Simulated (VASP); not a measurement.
# InP: energy along a vibration (SMASS = -2)

InP, R3m (no. 160), 2 atoms in the cell. PBE, energy along a line of displacements; PAW potentials In, P (PBE set).

Space group without the displacement: Fm-3m (no. 225); Mode: optical mode at Gamma along [111]; Step along the mode (Å): 0.01.

## Input

INCAR:
```
GGA = PE ; PREC = Accurate
ENCUT = 390 ; EDIFF = 1E-7
ALGO = Normal ; LREAL = F
LASPH = T ; ISMEAR = 0
SIGMA = 0.03 ; ISYM = 0
LWAVE = F ; LCHARG = F
IBRION = 0 ; SMASS = -2
POTIM = 1 ; NSW = 9
NELMIN = 4 ; IWAVPR = 11
KPAR = 2
```

KPOINTS:
```
Automatic mesh
0
Gamma
  8 8 8
  0 0 0
```

POSCAR:
```
InP
1.0
    0.0000000000      2.7688340000      2.7688340000
    2.7688340000      0.0000000000      2.7688340000
    2.7688340000      2.7688340000      0.0000000000
In P
1 1
Direct
   -0.0008859994     -0.0008859994     -0.0008859994
    0.5032843501      0.5032843501      0.5032843501

    0.0012265926   0.0012265926   0.0012265926
   -0.0045469101  -0.0045469101  -0.0045469101
```

Commands:
```
cat potpaw_PBE.64/In/POTCAR potpaw_PBE.64/P/POTCAR > POTCAR
mpirun -np 2 vasp_std > vasp.out
```

## Result

- Harmonic frequency (THz, negative if unstable): 4.72
- Force constant (eV/Å²): 2.22

Energy along the mode:

| Displacement (Å) | Energy (meV) |
|---|---|
| -0.040 | 1.776 |
| -0.030 | 1.000 |
| -0.020 | 0.444 |
| -0.010 | 0.111 |
| 0.000 | 0.000 |
| 0.010 | 0.111 |
| 0.020 | 0.444 |
| 0.030 | 1.000 |
| 0.040 | 1.776 |

OSZICAR:
```
N       E                     dE             d eps       ncg     rms          rms(c)
DAV:   1     0.122852513529E+02    0.12285E+02   -0.28235E+03  4224   0.630E+02
DAV:   2    -0.777484739670E+01   -0.20060E+02   -0.19522E+02  6256   0.829E+01
DAV:   3    -0.824055062956E+01   -0.46570E+00   -0.46175E+00  5008   0.161E+01
DAV:   4    -0.824255172228E+01   -0.20011E-02   -0.20008E-02  6496   0.115E+00
DAV:   5    -0.824255426631E+01   -0.25440E-05   -0.25443E-05  5144   0.338E-02    0.507E+00
DAV:   6    -0.794795427539E+01    0.29460E+00   -0.78524E-01  4496   0.367E+00    0.295E+00
DAV:   7    -0.790589800635E+01    0.42056E-01   -0.23024E-01  5672   0.216E+00    0.105E+00
DAV:   8    -0.790123737659E+01    0.46606E-02   -0.29131E-02  4872   0.887E-01    0.245E-01
DAV:   9    -0.790052376334E+01    0.71361E-03   -0.81876E-03  4848   0.422E-01    0.156E-01
DAV:  10    -0.790042656711E+01    0.97196E-04   -0.10672E-03  4472   0.180E-01    0.493E-02
DAV:  11    -0.790043766008E+01   -0.11093E-04   -0.41682E-05  6040   0.525E-02    0.153E-02
DAV:  12    -0.790043820804E+01   -0.54795E-06   -0.16431E-06  5272   0.913E-03    0.533E-03
[... left out ...]
[... last step whole ...]
       N       E                     dE             d eps       ncg     rms          rms(c)
DAV:   1    -0.790030966300E+01    0.90495E-03   -0.39323E-02  4200   0.112E+00    0.646E-02
DAV:   2    -0.790044716185E+01   -0.13750E-03   -0.14856E-03  5672   0.307E-01    0.141E-02
DAV:   3    -0.790043869777E+01    0.84641E-05   -0.20907E-05  5456   0.292E-02    0.714E-03
DAV:   4    -0.790043767272E+01    0.10250E-05   -0.13154E-05  5744   0.211E-02    0.289E-03
DAV:   5    -0.790043790201E+01   -0.22929E-06   -0.35971E-06  5320   0.120E-02    0.332E-03
DAV:   6    -0.790043773328E+01    0.16873E-06   -0.58211E-07  4576   0.473E-03    0.145E-03
DAV:   7    -0.790043772877E+01    0.45184E-08   -0.98448E-08  2384   0.211E-03
      9 T=   978. E= -.77740270E+01 F= -.79004377E+01 E0= -.79001967E+01  EK= 0.12641E+00 SP= 0.00E+00 SK= 0.00E+00
```

VASP 6.6.1 took 197 s on 2 cores (AMD EPYC 7R43 (Zen 3)), a shared host.
